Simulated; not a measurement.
# Computed properties of Ca₂Si (Pnma)

All numbers come from a PAW code. No spin polarisation and no zero-point or thermal motion.

Structure: Ca₂Si (Pnma) from a database structure, at its r2SCAN minimum. Space group Pnma (No. 62), orthorhombic; conventional cell a = 7.616 Å, b = 4.814 Å, c = 9.012 Å, 27.54 Å³ an atom. Ca has 4 Si at 2.98–3.06 Å; Ca has 5 Si at 3.10–3.56 Å; Si has 9 Ca at 2.98–3.56 Å.

```
Ca Si
1.0
     7.61582    0.00000    0.00000
     0.00000    4.81442    0.00000
     0.00000    0.00000    9.01209
Ca Si
8 4
Direct
  0.34622 0.75000 0.07489
  0.65378 0.25000 0.92511
  0.84622 0.75000 0.42511
  0.15378 0.25000 0.57489
  0.01924 0.25000 0.17755
  0.98076 0.75000 0.82245
  0.51924 0.25000 0.32245
  0.48076 0.75000 0.67755
  0.75324 0.25000 0.60430
  0.24676 0.75000 0.39570
  0.25324 0.25000 0.89570
  0.74676 0.75000 0.10430
```

Relaxed lattice by functional, symmetry kept:
```csv
functional,k mesh,a (Å),b (Å),c (Å),volume (Å³/atom)
PBE,4×6×4,7.608,4.824,9.029,27.61
r2SCAN,4×6×4,7.616,4.814,9.012,27.54
```

Gaps on the r2SCAN cell, each the least over its mesh and the special points:

| level | k mesh | gap (eV) | kind | edges | least direct gap (eV) |
| --- | --- | --- | --- | --- | --- |
| PBE | 4×6×4 | 0.30 | direct | Γ | 0.30 |
| r2SCAN | 4×6×4 | 0.53 | direct | Γ | 0.53 |
| HSE06 | 2×4×2 | 0.71 | direct | Γ | 0.71 |
| PBE0 | 2×4×2 | 1.33 | direct | Γ | 1.33 |

PBE: smearing of 0.02 eV; the others have fixed occupations.
Wave cutoffs: 420 eV, 500 eV (r2SCAN).

The HSE06 gap is direct at Γ: 0.71 eV.

r2SCAN covers 57 % of the step from PBE to HSE06. All these functionals give a gap of the same kind, direct.

r2SCAN (ground state on 4×4×2): The electronic dielectric tensor ε∞ is 13.3, 12.1 and 12.5 along x, y and z. Born charges, averaged over directions: Ca +1.75 to +2.14, Si -3.89 e. The program notes that the ground state's band table doesn't vouch for all the bands that the response reads. The program warns that the response isn't settled on this k mesh.

The meshes of the hybrids are coarse, so their gaps aren't converged to the digits shown.

Time and hardware: 7 timed runs behind this (inputs of 12 atoms) took 7.5 s to 2.7 min of wall time each (median 14 s), on one NVIDIA H100 GPU, with 2 threads of AMD EPYC 7R13 (Zen 3). For example: r2SCAN single point, 7.5 s; PBE band structure, 7.9 s; r2SCAN relaxation, 14 s; PBE relaxation, 14 s; HSE06 single point, 96 s; PBE0 single point, 1.7 min. Each time covers all that its run computed. The hosts were shared, and the program was a development build.
